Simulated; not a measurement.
TiHg under strain

All numbers below come from an electronic-structure code, DFT r2SCAN, scalar-relativistic, plane waves, PAW. Settings: 500 eV cutoff, 14×14×10 k-mesh, Gaussian smearing of 0.10 eV, no spin polarisation.

Reference structure (relaxed):

```
CELL_PARAMETERS angstrom
2.98491 0.00000 0.00000
0.00000 2.98491 0.00000
0.00000 0.00000 4.10862
ATOMIC_POSITIONS crystal
Ti 0.50000 0.50000 0.50000
Hg 0.00000 0.00000 0.00000
```

Deformation: biaxial strain in the a-b plane, with the length and tilt of c and the atoms relaxed, all within the symmetry that the strain leaves. Energies are extrapolated to zero smearing.

Spin–orbit coupling is left out, which can shift energies with elements as heavy as these.

| strain (%) | ΔE (meV/atom) | a (Å) | b (Å) | c (Å) |
| --- | --- | --- | --- | --- |
| -2.0 | 6.2 | 2.925 | 2.925 | 4.203 |
| -1.0 | 1.3 | 2.955 | 2.955 | 4.158 |
| +0.0 | 0.0 | 2.985 | 2.985 | 4.109 |
| +1.0 | 2.0 | 3.015 | 3.015 | 4.062 |
| +2.0 | 6.9 | 3.045 | 3.045 | 4.009 |

Problem. What stiffness (1/V) d²E/dε² at zero strain does a cubic fit over all points give?

Solution. A cubic fit gives (1/V) d²E/dε² = 286 GPa at zero strain (twice the biaxial modulus).

Problem. How does the free axis c answer a small strain?

Solution. Between the innermost points its strain is -1.17 times the applied one.

Wall time of the runs with 2 atoms in the input, where recorded: r2SCAN single point, 22 s; r2SCAN cell relaxation (4 runs), 2.3 to 3.6 min each. They ran on one thread (processor not recorded). The times give a sense of scale, and aren't a controlled comparison. The program was a development build.
